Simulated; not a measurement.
## Energy ranking of Sr structures

Method: DFT PBE, scalar-relativistic, plane waves, PAW. Settings: cutoff 420 eV, Γ-centred meshes no coarser than 0.19 Å⁻¹ for metals and 0.3 Å⁻¹ for insulators (2π included), Gaussian smearing.

These are static lattice energies at zero pressure. Only the structures computed here compete, so a lower one can exist. The k mesh leaves about 4 meV/atom of noise in metals. No run is spin-polarised.

| # | started from | space group | atoms | V (Å³/atom) | ΔE (meV/atom) | gap on mesh (eV) |
| --- | --- | --- | --- | --- | --- | --- |
| 1 | database cell | Fm-3m (No. 225) | 1 | 54.6 | 0 | 0.00 |
| 2 | database cell | P6_3/mmc (No. 194) | 4 | 55.0 | 2 | 0.00 |
| 3 | sites of a reported F cell, changed | R-3m (No. 166) | 4 | 55.0 | 2 | 0.00 |
| 4 | samarium (9R) type | R-3m (No. 166) | 3 | 55.1 | 2 | 0.00 |
| 5 | database cell | P6_3/mmc (No. 194) | 2 | 55.3 | 3 | 0.00 |
| 6 | database cell | Im-3m (No. 229) | 1 | 53.8 | 6 | 0.00 |
| 7 | beta-tungsten (A15) type | Pm-3n (No. 223) | 8 | 55.2 | 32 | 0.00 |
| 8 | sites of a reported Ga cell, changed | Fddd (No. 70) | 2 | 54.8 | 33 | 0.00 |
| 9 | omega type | P6/mmm (No. 191) | 3 | 55.3 | 58 | 0.00 |
| 10 | sites of a reported S cell, changed | R-3c (No. 167) | 6 | 55.6 | 111 | 0.00 |
| 11 | sites of a reported O cell, changed | R-3m (No. 166) | 2 | 56.3 | 118 | 0.00 |
| 12 | alpha-gallium type, changed | Fmmm (No. 69) | 2 | 56.0 | 127 | 0.00 |
| 13 | database cell | I4/mcm (No. 140) | 4 | 59.2 | 143 | 0.00 |
| 14 | simple hexagonal type | P6/mmm (No. 191) | 1 | 55.0 | 222 | 0.00 |
| 15 | beta-tin type | I4_1/amd (No. 141) | 2 | 55.6 | 261 | 0.00 |
| 16 | simple cubic type | Pm-3m (No. 221) | 1 | 56.5 | 385 | 0.00 |
| 17 | a random cell | P6/mmm (No. 191) | 3 | 72.7 | 514 | 0.00 |
| 18 | alpha-boron type, changed | R-3m (No. 166) | 12 | 75.7 | 523 | 0.00 |
| 19 | a random cell | Pm-3m (No. 221) | 6 | 185.6 | 889 | 0.00 |
| 20 | diamond type | Fd-3m (No. 227) | 2 | 110.3 | 957 | 0.00 |

The first two are tied within the noise. The first: Space group Fm-3m (No. 225), cubic, a = 6.024 Å. Sr has 12 Sr at 4.26 Å.

```xyz
1
Lattice="0.0000 3.0118 3.0118 3.0118 0.0000 3.0118 3.0118 3.0118 0.0000" Properties=species:S:1:pos:R:3 pbc="T T T"
Sr    3.0118    3.0118    3.0118
```

The second: Space group P6_3/mmc (No. 194), hexagonal, a = 4.263 Å, c = 13.977 Å. Around Sr on Wyckoff site a (2 atoms of the primitive cell) lie 12 Sr at 4.26–4.27 Å; Sr on Wyckoff site c (2 atoms of the primitive cell) has 12 Sr at 4.26–4.27 Å.

Run times: 42 of the runs behind this (PBE cell relaxation) needed 1.7 s to 24 min of wall time each (median 46 s), on 1 to 4 threads of various AMD EPYC, Arm Neoverse and Intel Xeon processors (where recorded). Some hosts were shared, so the times are rough. The program was a development build.
